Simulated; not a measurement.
# What DFT gives for BaGd2NiO5

```yaml
crystal:
  lattice:
    - [-1.88962, 2.91326, 5.73692]
    - [1.88962, -2.91326, 5.73692]
    - [1.88962, 2.91326, -5.73692]
  atoms:
    - { symbol: Gd, position: [0.20280, 0.20280, 0.00000] }
    - { symbol: Gd, position: [0.79720, 0.79720, 0.00000] }
    - { symbol: Ni, position: [0.00000, 0.50000, 0.50000] }
    - { symbol: O, position: [0.38760, 0.64690, 0.74070] }
    - { symbol: O, position: [0.90620, 0.64690, 0.25930] }
    - { symbol: O, position: [0.61240, 0.35310, 0.25930] }
    - { symbol: O, position: [0.09380, 0.35310, 0.74070] }
    - { symbol: O, position: [0.00000, 0.00000, 0.00000] }
    - { symbol: Ba, position: [0.50000, 0.00000, 0.50000] }
```

The numbers come from plane-wave PAW DFT: PBE, with U_eff = 4.99 eV on Gd f, U_eff = 2.92 eV on Ni d (all-electron-ortho-atomic projectors), collinear spin, 420 eV, 6×6×6 Γ-centred k points, fermi-dirac occupations (width 0.1 eV). Nothing was relaxed.

Magnetic state (reached from a saved solution, and it need not be the lowest): Gd1 up, Gd2 up, Ni3 up.

- Band edges: Within 0.7 eV of the edges, the states project mainly on O p (62 %) and Ni d (28 %) below the gap and on Ni d (63 %), O p (13 %) and Gd d (12 %) above it.
- Charges: Bader charges in e: Ba +1.51, Gd +2.03, Ni +1.15, O -1.35 to -1.30. In the mean Gd gives up most and O takes most.
- Electronic structure: The gap is 1.40 eV, indirect or between spins (the least direct gap found is 2.10 eV). A semilocal functional usually gives too small a gap.
- Stress: The pressure is 4.0 GPa (compression positive), so with the atoms held at these fractions the cell would first expand. The principal stresses 3.1, 4.0, 4.9 GPa differ, so its shape would change too.
- Contacts: Ni–O at 1.89 Å: least valence density 0.71 e/Å³ and ELF 0.18 there. Gd–O at 2.29 Å: least valence density 0.47 e/Å³ and ELF 0.15 there. Ba–O at 2.91 Å: least valence density 0.15 e/Å³ and ELF 0.08 there, a closed-shell (ionic or weak) contact. These are pseudo-fields; inside the PAW spheres they differ from the all-electron ones.
- Forces: The largest is on O5 (and as large on other atoms): 0.13 eV/Å, components (0.00, -0.12, 0.04). It makes 148° with the line to a nearest neighbour, Ni3 at 2.19 Å, pointing away from it.
- Moments: Gd1 +7.02, Gd2 +7.02, Ni3 +1.64 μB of spin moment in Bader basins; net size 16.00 μB a cell.

Origin: a database entry at a rescaled volume. Caveats: gaps of Fe, Co and Ni magnets come out low on these datasets.

Time and hardware: the run behind this (9 atoms in its input) took 3.2 min on 2 threads of Intel Xeon Platinum 8488C (Sapphire Rapids). Command: `dft run input.yaml --threads 2 --pin off --max-ram 5120MiB --backend cpu --events-out ev --progress --plain --runs-dir out`. The host was shared with other jobs. The program was a development build.
